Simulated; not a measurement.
## Calculated with an electronic-structure code: K₂NaAlF₆, settings compared

Launch command:

```bash
dft run input.yaml --threads 1 --pin off --max-ram 2560MiB --backend cpu --events-out ev --progress --plain --runs-dir out
```

The input file (plane waves):

```yaml
crystal:
  lattice:
    - [0.0, 4.01104623, 4.01104623]
    - [4.01104623, 0.0, 4.01104623]
    - [4.01104623, 4.01104623, 0.0]
  atoms:
    - { symbol: K, position: [0.25, 0.25, 0.25] }
    - { symbol: K, position: [0.75, 0.75, 0.75] }
    - { symbol: Na, position: [0.5, 0.5, 0.5] }
    - { symbol: Al, position: [0.0, 0.0, 0.0] }
    - { symbol: F, position: [0.7775, 0.2225, 0.2225] }
    - { symbol: F, position: [0.2225, 0.7775, 0.2225] }
    - { symbol: F, position: [0.2225, 0.7775, 0.7775] }
    - { symbol: F, position: [0.7775, 0.2225, 0.7775] }
    - { symbol: F, position: [0.2225, 0.2225, 0.7775] }
    - { symbol: F, position: [0.7775, 0.7775, 0.2225] }
  symmetry: { tolerance: 0.0003 }
kpoints:
  mp_grid: { grid: [4, 4, 4], shift: [0, 0, 0] }
magnetization:
  spin_polarized: false
scf:
  occupations: { method: fermi_dirac }
hamiltonian:
  pseudopotentials: { kind: paw }
  xc: r2scan
basis:
  ecutwfc: 500
output:
  forces: true
  stress: true
  eigenvalues: true
```

Origin of the cell: a database entry, scaled a little.

The smearing width isn't typed, so it takes its default of 0.1 eV.

Output of this run (shortened):

```
Pseudopotentials: kind: paw
Pseudopotential: K, paw, valence charge 9, recommended cutoff 500 eV (meta_gga), K.paw
Pseudopotential: Na, paw, valence charge 9, recommended cutoff 500 eV (meta_gga), Na.paw
Pseudopotential: Al, paw, valence charge 3, recommended cutoff 500 eV (meta_gga), Al.paw
Pseudopotential: F, paw, valence charge 7, recommended cutoff 500 eV (meta_gga), F.paw
Functional definition: r2SCAN
  exchange = r2scan_x(k0 = k0, k1 = k1, a1 = a1)
  correlation = r2scan_c
Crystal: 10 atoms, lattice volume = 129.063 Å³
Basis set: ecut = 500 eV, 3287 PW (Γ), exchange–correlation on 180×180×180 points (64 copies of the dense FFT grid, shifted against one another)
Bands: 46, of which v1, the nominal top of the filled ones, is band 36 counted from 1 (35 counted from 0)
[… 15 lines left out …]
Initial density: superposition of atomic densities (neutral atoms: chi_scale 0, normalization atom), corrected by the library's trained network
Functional: x = r2scan, c = r2scan; τ floored in thin density (d = 2e-4 eV/Å³)
SCF iter   1: F=—  HF=-9989.574179 eV  Δρ=7.85e-3  dr2=6.44e-2  dr2_τ=2.60e-1  defer=1
SCF iter   2: F=—  HF=-9989.806558 eV  Δρ=3.64e-3  dr2=9.52e-3  dr2_τ=1.60e-3  defer=30
SCF iter   3: F=—  HF=-9989.804975 eV  Δρ=1.13e-3  dr2=9.43e-4  dr2_τ=1.60e-4  defer=22
SCF iter   4: F=—  HF=-9989.804741 eV  Δρ=2.15e-4  dr2=2.83e-5  dr2_τ=6.48e-6  defer=22
SCF iter   5: F=—  HF=-9989.804852 eV  Δρ=4.33e-5  dr2=1.76e-6  dr2_τ=2.42e-7  defer=22
SCF iter   6: F=—  HF=-9989.804853 eV  Δρ=1.17e-5  dr2=1.14e-7  dr2_τ=2.83e-8  defer=22
SCF iter   7: F=-9989.804853 eV  HF=-9989.804853 eV  Δρ=1.70e-6  dr2=2.79e-9  dr2_τ=4.30e-10
SCF 1 converged in 7 iterations: F = -9989.804853 eV  dr2 = 2.79e-9
SCF converged after 7 iterations
Free energy (F): -9989.804853 eV
Harris-Foulkes:  -9989.804853 eV  (|F-HF|=1.69e-9)
Internal energy: -9989.804853 eV  (E = F + TS)
E sigma→0 (E₀):  -9989.804853 eV
Fermi energy:    6.038750 eV
--- Per-component energies (eV) ---
  E_band       = -620.006163
  E_kinetic    = 1919.465609
  E_local      = -5582.451923  (includes V_loc(G=0)·N_el)
  E_nonlocal   = 586.925123
  E_hartree    = 2034.108218
  E_xc         = -824.839383
  E_vxc        = -1167.806259  (∫ρ·V_xc dr)
  E_paw        = -3536.578288  (= ΣΔE_a)
  E_vpaw       = -525.011060  (= ΣTr[D̂ρ^β])
  E_aug_tail   = 0.006373  (compensation charges beyond the density's cutoff)
  E_vtau       = 80.648459  (kinetic-family band-sum trace: ∫τ·v_τ [+ j·A + Jᵃ·Aᵃ] dr)
  E_ewald      = -4585.773488
  E_core_change = -0.667095  (= ΣΔE_core)
  E_smearing   = -0.000000  (= −TS)
  Σ components = -9989.804853   (vs F -9989.804853, Δ=0.00e0)
--- Forces (eV/Å), atoms counted from 1 ---
  atom   1  K      0.000000    -0.000000     0.000000
  atom   2  K      0.000000    -0.000000     0.000000
[… 3 lines left out …]
  atom   6  F      0.000000     0.519824    -0.000000
  atom   7  F     -0.519824     0.000000    -0.000000
  atom   8  F     -0.000000    -0.519824     0.000000
  atom   9  F     -0.000000     0.000000     0.519824
  atom  10  F     -0.000000     0.000000    -0.519824
  max |Σ_I F_I| component: 6.51e-19 eV/Å
--- Stress (GPa, compression-positive) ---
        2.760921      -0.000000      -0.000000
       -0.000000       2.760921      -0.000000
       -0.000000      -0.000000       2.760921
  P = ⅓ Tr σ = 2.7609 GPa (27.609 kbar)
```

The same input was run again with these changes:

1. `kpoints.mp_grid.grid` [4, 4, 4] → [2, 2, 2]; `total_charge` default → 1
2. `basis.ecutwfc` 500 → "700 eV"
3. `scf.occupations.method` fermi_dirac → cold; `scf.occupations.width` default → 0.3
4. `total_charge` default → -1; `scf.convergence.dr2_threshold` default → 1.0e-06

```csv
run,end,SCF iterations,P (GPa),max force component (eV/Å),moment (μB),ΔE(σ→0) (meV/atom)
base,converged,7,2.76,0.520,–,0
1,converged,7,–,0.237,–,–
2,converged,7,2.75,0.517,–,-4.17
3,converged,7,2.76,0.520,–,0.00
4,converged,6,–,0.429,–,–
```

Energies are compared only where functional, datasets, charge and starting cell are the same.

Not properties of the system: run 1 (too coarse or loose: `kpoints.mp_grid.grid` = [2, 2, 2]).

Run 1: charged cell with a uniform background, whose pressure depends on convention; no moments, though an odd count or open d shells may carry them; the k mesh is coarse if the cell is a metal.
Run 3: wide smearing.
Run 4: charged cell with a uniform background, whose pressure depends on convention; no moments, though an odd count or open d shells may carry them; the SCF threshold is loose for forces; the k mesh is coarse if the cell is a metal.

The base run took 8 s on 1 thread of AMD EPYC 7R13 Processor (Zen 3) (shared host), peak memory 0.8 GiB, from the program's own first density.
